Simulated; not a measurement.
**Convergence test, Mo2N**

Level of theory: DFT PBEsol, scalar-relativistic, plane waves, PAW.

```xyz
3
Lattice="1.4408 0.8318 5.0021 -1.4408 0.8318 5.0021 0.0000 -1.6637 5.0021" Properties=species:S:1:pos:R:3 pbc="T T T"
Mo    0.0000    0.0000    3.6449
Mo    0.0000    0.0000   11.3614
N     0.0000    0.0000    0.0000
```

The plane-wave cutoff is 420 eV and the Γ-centred k-mesh is 9×9×9. The spin treatment is unpolarised.

The atoms are held and the smearing width on a coarse mesh is swept. Energies are extrapolated to zero smearing and count from the reference run, 18×18×18 Γ-centred mesh, Gaussian smearing 0.1 eV. The cell isn't necessarily relaxed at this level. Pressure is positive in compression.

```tsv
rule, width (eV)	ΔE (meV/atom)	ΔF, free energy (meV/atom)	P (GPa)	largest change of a force component (eV/Å)
Gaussian 0.01	-0.81	0.66	-7.07	0.054
Gaussian 0.05	?	?	?	?
Gaussian 0.1	-0.88	-0.72	-7.04	0.024
Gaussian 0.2	-0.75	-4.95	-6.98	0.006
Gaussian 0.4	-0.22	-22.2	-6.70	0.050
```

(1) Fill in the withheld rows.

## Answers

(1) The withheld rows:

| rule, width (eV) | ΔE (meV/atom) | ΔF, free energy (meV/atom) | P (GPa) | largest change of a force component (eV/Å) |
| --- | --- | --- | --- | --- |
| Gaussian 0.05 | -0.89 | 0.27 | -7.06 | 0.043 |

Cost: 5 runs of about 0.17 core-minutes in all, on Intel Xeon Platinum 8488C (Sapphire Rapids) (shared hosts).